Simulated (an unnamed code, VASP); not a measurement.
## TiPt in VASP and in the unnamed code

```
CELL_PARAMETERS angstrom
3.18043 0.00000 0.00000
0.00000 3.18043 0.00000
0.00000 0.00000 3.18043
ATOMIC_POSITIONS crystal
Ti 0.50000 0.50000 0.50000
Pt 0.00000 0.00000 0.00000
```

Alike in both runs: functional PBE; k mesh 10 × 10 × 10; occupations fermi-dirac, width 0.05 eV; no spin polarisation.

The unnamed code relaxed the structure, and its values are those at the end. VASP's run is a single point on that final structure, the one shown.

|  | VASP | unnamed code |
| --- | --- | --- |
| version | VASP 6.6.1 | unnamed code |
| potentials or method | VASP PAW PBE potentials, release 64 (Ti_sv, Pt), cutoff 520 eV | all-electron LAPW, scalar-relativistic |

```csv
,VASP,unnamed code,unnamed code less VASP
pressure (GPa),-0.2,0.0,+0.19
```

The unnamed code ran all-electron here, so the differences hold the error of VASP's frozen core and of both bases.

The runs have no spin-orbit coupling, so splittings on Pt are missing.

Cost of the runs:

- unnamed code: 34 s of wall time on 1 thread of an Intel Xeon 6975P-C (Granite Rapids), started by `dft run input.yaml --threads 1 --pin off --max-ram 2048MiB --backend cpu --events-out ev --progress --plain --runs-dir out`.

Each run was timed once on a shared host, so it is rough. The unnamed code's time covers its whole relaxation, of 5 steps. The unnamed code was a development build. These times show the scale of the cost.
